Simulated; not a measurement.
# ScF3: convergence with ecutfock ratio

Crystal: ScF3.

```
Sc F
1.0
     2.30916   -3.10513    0.00000
     2.30916    3.10513    0.00000
    -1.70868    0.00000    3.69737
Sc F
1 3
Direct
  0.01114 0.98886 0.00000
  0.93304 0.06696 0.50000
  0.09678 0.54096 0.14823
  0.45904 0.90322 0.85177
```

The cell comes from a database or a generator and needn't be the stable form of this composition.

| Property | Result |
| --- | --- |
| Program | unnamed code |
| Task | convergence study |
| Functional | PBE0 |
| Potentials or basis | built-in PAW |
| Cutoff | 420 eV |
| Density cutoff | 1680 eV |
| k mesh | 4 × 4 × 4 |
| Occupations | cold, width 0.1 eV |
| Spin | no spin polarisation |

These are the settings of the first run; the series varies ecutfock ratio, with any setting tied to it.

Hardware: 2 threads of Intel(R) Xeon(R) 6975P-C (Granite Rapids) (shared host).

| ecutfock ratio | energy less the tightest run, at zero smearing (meV/atom) | pressure (GPa) | SCF cycles | CPU time (s) | peak memory (GiB) |
| --- | --- | --- | --- | --- | --- |
| 1 | 72.31 | 1.46 | 15 | 21 | 0.84 |
| 2 | 1.31 | 1.42 | 15 | 25 | 0.89 |
| 3 | 0.01 | 1.42 | 15 | 25 | 0.97 |
| 4 | 0.00 | 1.42 | 15 | 25 | 0.98 |

Against the tightest run, the energy stays within 1 meV/atom from 3 on; the pressure stays within 0.1 GPa from 1 on. The tightest run that finished is the yardstick and may itself not be fully converged.

Caveat, for the tightest run too: the k mesh is coarse (spacing up to 0.45 Å⁻¹), so the values aren't converged, least of all with exact exchange; the pressure holds a Pulay correction of +0.3 GPa for the finite cutoff; the PAW data sets come from PBE, with cores solved anew for the run's functional, which leaves a small shift of forces and pressure; the thresholds are loose for stress.
